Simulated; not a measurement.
# Cu3AsSe4 (I-42m): notebook, part 2 of 2

The steps go on from the part before.

### Step 3. Projected density of states, PBEsol+U

Input file input.yaml:

```yaml
crystal:
  lattice:
    - [-2.77973966, 2.77973966, 5.5250846]
    - [2.77973966, -2.77973966, 5.5250846]
    - [2.77973966, 2.77973966, -5.5250846]
  atoms:
    - { symbol: Se, position: [0.61739723, 0.61739723, 0.49248527] }
    - { symbol: Se, position: [0.38260277, 0.87508804, 0.0] }
    - { symbol: Se, position: [0.12491196, 0.12491196, 0.50751473] }
    - { symbol: Se, position: [0.87508804, 0.38260277, 0.0] }
    - { symbol: As, position: [0.0, 0.0, 0.0] }
    - { symbol: Cu, position: [0.5, 0.5, 0.0] }
    - { symbol: Cu, position: [0.75, 0.25, 0.5] }
    - { symbol: Cu, position: [0.25, 0.75, 0.5] }
hamiltonian:
  xc: pbesol
  pseudopotentials: { kind: paw }
  hubbard: { sites: [{ species: Cu, l: d, u_eff: 6.0 }] }
kpoints:
  mp_grid: { grid: [7, 7, 7] }
scf:
  occupations: { method: fermi_dirac, width: 0.05 }
  n_extra_bands: 20
output:
  forces: true
  stress: true
  eigenvalues: true
  dos: { projected: true, de: 0.05, nscf_kmesh: { grid: [11, 11, 11] } }
```

Potentials or basis: built-in PAW.

Launch:

```bash
$ dft run input.yaml --threads 4 --pin off --max-ram 11264MiB --backend cpu --events-out ev --progress --plain --runs-dir out
```

What it wrote:

```text
Warning: RAYON_NUM_THREADS=4 ignored (pool sized by the plan → 4); use --threads N
Se: projections on atomic orbitals take those of the free atom [Ar] 3d10 4s2 4p4, of charge +0.00 (hamiltonian.pseudopotentials.projection_atoms); the dataset's partial waves leave at most 2.3e-6 of an orbital's norm unspanned inside its sphere
[... 92 lines left out ...]
  k-point 2: bands = ["-101.7797", "-101.7704", "-101.7703", "-59.4070", "-59.3565", "-59.3564", "-59.3564", "-59.3563", "-59.3137", "-59.3137", "-59.2920", "-59.2919", "-39.2200", "-39.2199", "-39.2199", "-39.2198", "-39.1654", "-39.1653", "-39.1653", "-39.1652", "-39.1551", "-39.1550", "-39.1550", "-39.1549", "-38.9933", "-38.9933", "-38.9933", "-38.9932", "-38.9931", "-38.9931", "-38.9930", "-38.9930", "-28.2696", "-28.2696", "-28.2659", "-28.2622", "-28.2570", "-5.8652", "-4.5866", "-4.4397", "-4.3338", "-1.5543", "2.9919", "3.0865", "3.2208", "3.7665", "3.7925", "3.8288", "3.8596", "3.9489", "3.9755", "4.2133", "4.2736", "4.5619", "4.5734", "4.6519", "4.6892", "4.7040", "4.8165", "4.9856", "5.9314", "6.1125", "6.3342", "6.7436", "6.9521", "7.4958", "7.7390", "8.6042", "9.1238", "11.1311", "11.2508", "11.5048", "13.0007", "13.8975", "14.1272", "14.6276", "14.7655", "15.2426", "15.8819", "16.4853", "16.5456", "17.3925", "17.5041", "17.8885", "17.9116", "18.2199", "18.2543", "19.6060"]
  k-point 39: bands = ["-101.7797", "-101.7703", "-101.7703", "-59.4070", "-59.3565", "-59.3565", "-59.3563", "-59.3563", "-59.3137", "-59.3137", "-59.2920", "-59.2919", "-39.2203", "-39.2198", "-39.2198", "-39.2197", "-39.1656", "-39.1653", "-39.1651", "-39.1651", "-39.1551", "-39.1550", "-39.1550", "-39.1550", "-38.9934", "-38.9933", "-38.9932", "-38.9932", "-38.9931", "-38.9930", "-38.9930", "-38.9930", "-28.2696", "-28.2696", "-28.2659", "-28.2622", "-28.2570", "-5.8244", "-4.8114", "-4.3678", "-4.2934", "-1.4935", "3.2370", "3.3103", "3.3709", "3.5867", "3.7515", "3.8610", "3.9826", "4.0506", "4.0780", "4.1433", "4.2066", "4.3699", "4.5954", "4.6252", "4.7102", "4.7521", "4.9641", "5.4470", "5.5111", "6.2277", "6.5544", "6.7395", "7.2053", "7.2687", "7.5042", "7.7707", "9.3049", "10.5789", "10.6166", "10.7927", "12.9990", "13.1260", "13.5584", "13.8330", "14.4102", "14.5078", "16.0553", "16.9242", "17.1557", "17.8327", "17.9051", "18.5075", "19.3690", "19.4025", "20.2047", "20.3076"]
Occupation matrices written to <dir>
```

Wall time 73 s (4 threads of Arm Neoverse V2, shared host); peak memory 2 GiB.

What came out:

```
Free energy                          : -46275.4720 eV
Pressure                             : -0.9 GPa
Largest force                        : 0.350 eV/Å
Band gap on the k mesh               : none (metal or under the smearing width)
Density of states at the Fermi level : 1.04 states/eV per cell
```

Forces on the atoms (eV/Å):
```
Se   0.225  0.225  0.147
Se   0.225 -0.225 -0.147
Se  -0.225 -0.225  0.147
Se  -0.225  0.225 -0.147
As   0.000  0.000  0.000
Cu   0.000  0.000  0.000
Cu   0.000  0.000  0.000
Cu   0.000  0.000  0.000
```

Stress tensor (GPa, compression positive):
```
-0.81  0.00  0.00
 0.00 -0.81  0.00
 0.00  0.00 -0.97
```

Levels at points of the mesh, in eV from the Fermi level:
```csv
k point,band 64,band 65,band 66,band 67,band 68,band 69,band 70,band 71,band 72,band 73
"(0.00, 0.00, 0.00)",-2.36,-2.36,-0.30,0.13,0.13,0.13,1.38,2.61,2.61,3.18
```

States per cell in windows of 1 eV (zero at the Fermi level; states under -8 eV left out):
```csv
from (eV),total,Cu 3d,Se 4p,As 4p,Cu 4s,Se 4s,As 4s
-8.0,0.00,0.00,0.00,0.00,0.00,0.00,0.00
-7.0,0.00,0.00,0.00,0.00,0.00,0.00,0.00
-6.0,7.21,2.54,3.18,1.02,0.40,0.04,0.01
-5.0,22.86,17.99,3.93,0.43,0.39,0.03,0.03
-4.0,7.62,5.10,1.51,0.44,0.26,0.19,0.03
-3.0,5.16,1.86,2.46,0.32,0.15,0.24,0.02
-2.0,5.28,1.11,3.67,0.12,0.09,0.10,0.03
-1.0,3.83,0.71,2.84,0.07,0.03,0.03,0.02
0.0,2.04,0.16,1.47,0.03,0.02,0.02,0.28
1.0,0.47,0.01,0.14,0.21,0.01,0.03,0.00
2.0,5.10,0.09,1.77,2.27,0.19,0.25,0.01
3.0,0.60,0.01,0.21,0.20,0.08,0.03,0.00
4.0,2.60,0.01,0.38,0.03,0.91,0.12,0.01
5.0,5.68,0.03,0.65,0.11,1.05,0.08,0.00
6.0,4.44,0.02,0.35,0.03,0.57,0.03,0.00
7.0,4.69,0.01,0.20,0.04,0.35,0.02,0.00
```

Eigenvalues of the final occupation matrices:
| site | spin | trace | eigenvalues |
| --- | --- | --- | --- |
| site 1 | 1 | 4.93 | 0.98 0.98 0.98 0.98 1.00 |
| site 2 | 1 | 4.93 | 0.98 0.98 0.98 0.99 0.99 |
| site 3 | 1 | 4.93 | 0.98 0.98 0.98 0.99 0.99 |

Caveat: the run has no spin polarisation; U without spin polarisation on a metal has little footing; the PAW data sets come from PBE, with cores solved anew for the run's functional, which leaves a small shift of forces and pressure; the density of states is complete only up to the lowest level of the last band computed.

### Step 4. Projected density of states, PBEsol+U

Edit input.yaml of step 3 so:

```diff
@@ -17,3 +17,3 @@
   pseudopotentials: { kind: paw }
-  hubbard: { sites: [{ species: Cu, l: d, u_eff: 6.0 }] }
+  hubbard: { sites: [{ species: Cu, l: d, u_eff: 8.0 }] }
 kpoints:
```

Launch:

```bash
$ dft run input.yaml --threads 4 --pin off --max-ram 11264MiB --backend cpu --events-out ev --progress --plain --runs-dir out
```

It took 73 s on 4 threads of Arm Neoverse V2, shared host; peak memory 2 GiB.

It converged, with:

```yaml
Free_energy: -46275.0888 eV
Pressure: -0.6 GPa
Largest_force: 0.488 eV/Å
Band_gap_on_the_k_mesh: none (metal or under the smearing width)
Density_of_states_at_the_Fermi_level: 0.77 states/eV per cell
```

Forces in eV/Å, atoms in the order of the input:
```
Se   0.309  0.309  0.217
Se   0.309 -0.309 -0.217
Se  -0.309 -0.309  0.217
Se  -0.309  0.309 -0.217
As   0.000  0.000  0.000
Cu   0.000  0.000  0.000
Cu   0.000  0.000  0.000
Cu   0.000  0.000  0.000
```

Stress tensor (GPa, compression positive):
```
-0.52  0.00  0.00
 0.00 -0.52  0.00
 0.00  0.00 -0.69
```

Levels at points of the mesh, in eV from the Fermi level:
```csv
k point,band 64,band 65,band 66,band 67,band 68,band 69,band 70,band 71,band 72,band 73
"(0.00, 0.00, 0.00)",-2.34,-2.34,-0.24,0.10,0.10,0.10,1.45,2.69,2.69,3.29
```

States per cell in windows of 0.5 eV (zero at the Fermi level; states under -8 eV left out):
```csv
from (eV),total,Cu 3d,Se 4p,As 4p,Cu 4s,Se 4s,As 4s
-8.0,0.00,0.00,0.00,0.00,0.00,0.00,0.00
-7.5,0.00,0.00,0.00,0.00,0.00,0.00,0.00
-7.0,0.00,0.00,0.00,0.00,0.00,0.00,0.00
-6.5,0.01,0.00,0.00,0.00,0.00,0.00,0.00
-6.0,5.98,3.02,2.05,0.65,0.21,0.01,0.01
-5.5,12.26,9.91,1.99,0.17,0.14,0.01,0.02
-5.0,12.18,10.81,0.86,0.26,0.15,0.05,0.01
-4.5,3.31,1.61,1.03,0.33,0.27,0.05,0.01
-4.0,2.42,1.01,0.82,0.31,0.14,0.10,0.01
-3.5,2.26,0.68,1.09,0.20,0.11,0.12,0.02
-3.0,2.77,0.68,1.52,0.25,0.11,0.15,0.01
-2.5,1.79,0.31,1.25,0.06,0.05,0.06,0.01
-2.0,2.77,0.40,2.09,0.07,0.05,0.05,0.02
-1.5,2.41,0.34,1.87,0.05,0.03,0.03,0.01
-1.0,2.44,0.34,1.92,0.05,0.02,0.02,0.01
-0.5,1.36,0.19,1.08,0.02,0.01,0.01,0.01
0.0,0.63,0.04,0.46,0.01,0.01,0.01,0.08
0.5,1.41,0.08,1.04,0.02,0.01,0.01,0.21
1.0,0.00,0.00,0.00,0.00,0.00,0.00,0.00
1.5,0.25,0.00,0.07,0.12,0.00,0.01,0.00
2.0,2.39,0.04,0.77,1.07,0.09,0.13,0.00
2.5,2.63,0.04,0.95,1.17,0.10,0.12,0.00
3.0,0.74,0.01,0.31,0.33,0.01,0.02,0.00
3.5,0.11,0.00,0.02,0.00,0.05,0.02,0.00
4.0,0.42,0.00,0.06,0.01,0.18,0.04,0.00
4.5,1.68,0.01,0.24,0.02,0.59,0.07,0.00
5.0,2.85,0.01,0.40,0.05,0.79,0.07,0.00
5.5,2.63,0.01,0.26,0.05,0.36,0.02,0.00
6.0,2.34,0.01,0.19,0.02,0.28,0.02,0.00
6.5,2.26,0.01,0.17,0.01,0.30,0.01,0.00
7.0,2.07,0.01,0.10,0.01,0.20,0.01,0.00
7.5,2.63,0.01,0.11,0.02,0.19,0.01,0.00
```

Eigenvalues of the final occupation matrices:
```tsv
site	spin	trace	eigenvalues
site 1	1	4.94	0.99 0.99 0.99 0.99 1.00
site 2	1	4.94	0.98 0.99 0.99 0.99 0.99
site 3	1	4.94	0.98 0.99 0.99 0.99 0.99
```

Caveat: the run has no spin polarisation; U without spin polarisation on a metal has little footing; the PAW data sets come from PBE, with cores solved anew for the run's functional, which leaves a small shift of forces and pressure; the density of states is complete only up to the lowest level of the last band computed.

### Step 5. The runs side by side

```csv
U,gap on the mesh (eV),pressure (GPa),largest force (eV/Å)
Cu d U = 5 eV,none,-1.0,0.27
Cu d U = 6 eV,none,-0.9,0.35
Cu d U = 8 eV,none,-0.6,0.49
```

Alike in all rows: task projected density of states; level PBEsol+U; potentials or basis built-in PAW; no spin polarisation; cell as given; k mesh 7 × 7 × 7; cutoff (eV) 420; smearing fermi-dirac 0.05 eV.

Every run on the cell as given and a fine mesh finds a metal.

Caveats: the run has no spin polarisation; U without spin polarisation on a metal has little footing; the PAW data sets come from PBE, with cores solved anew for the run's functional, which leaves a small shift of forces and pressure; the density of states is complete only up to the lowest level of the last band computed.

Absolute energies hang on the potentials; compare differences alone.
